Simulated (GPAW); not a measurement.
Set up this calculation in GPAW 26.7.0, as an ASE script.

```yaml
Task: relaxation of cell and atoms
Functional: SCAN
Dispersion: D3(BJ)
Potentials_or_basis: GPAW PAW data sets (gpaw-data 1.2.1)
Cutoff: 600 eV
Basis: pw
k_mesh: 5 × 5 × 3
Occupations: fermi-dirac, width 0.05 eV
Spin: no spin polarisation
Maxiter: 150
Optimizer: BFGS
Fmax: 0.05 eV/Å
Max_steps: 100
```

The structure of CdSe (Cadmoselite) lies in POSCAR:

```
CdSe
1.0
    4.3000000000      0.0000000000      0.0000000000
   -2.1500000000      3.7239092363      0.0000000000
    0.0000000000      0.0000000000      7.0200000000
Cd Se
2 2
Direct
    0.6666666667      0.3333333333      0.5000000000
    0.3333333333      0.6666666667      0.0000000000
    0.6666666667      0.3333333333      0.8850000000
    0.3333333333      0.6666666667      0.3850000000
```

These files were run (other wordings do the same):

run.py

```python
from ase.calculators.mixing import SumCalculator
from ase.filters import FrechetCellFilter
from ase.io import read, write
from ase.optimize import BFGS
from dftd3.ase import DFTD3
from gpaw import GPAW, PW

atoms = read('POSCAR')

calc = GPAW(mode=PW(600),
            xc='MGGA_X_SCAN+MGGA_C_SCAN',
            kpts={'size': (5, 5, 3), 'gamma': True},
            occupations={'name': 'fermi-dirac', 'width': 0.05},
            nbands=31,
            convergence={'density': 1e-05, 'energy': 1e-05},
            maxiter=150,
            txt='gpaw.txt')
atoms.calc = SumCalculator([calc, DFTD3(method='scan', damping='d3bj')])
opt = BFGS(FrechetCellFilter(atoms), trajectory='relax.traj', logfile='-')
done = opt.run(fmax=0.05, steps=100)
calc.write('gs.gpw')
write('result.traj', atoms)
print('Converged:', done)
print('Cell:', atoms.cell.cellpar().round(4))
print('Volume:', round(atoms.get_volume(), 4))
print(atoms.get_scaled_positions().round(5))
```

Potentials or basis: GPAW PAW data sets (gpaw-data 1.2.1), pw.

The run is started by

```sh
$ OMP_NUM_THREADS=1 python run.py
```

Results of the run:

* Relaxed volume: 28.24 Å³/atom
* Relaxed cell: a = 4.318 Å, b = 4.318 Å, c = 6.995 Å, α = 90.00°, β = 90.00°, γ = 120.00°
* Space group after relaxing (to 0.05 Å): P6_3mc (No. 186)
* Energy gained by relaxing: 4.8 meV/atom
* Ionic steps: 4
* Pressure after relaxing: 0.0 GPa
* Largest force after relaxing: 0.016 eV/Å
* Band gap on the k mesh: 1.04 eV, direct
* Dispersion energy per atom: -0.099 eV

Caveat: the real-space grid changes only in steps as the cell moves; the PAW data sets were made with another functional, which shifts forces and pressure a little.

Run time: 5.7 min on 1 thread of Arm Neoverse V1, on a shared host, peak memory 0.74 GiB.
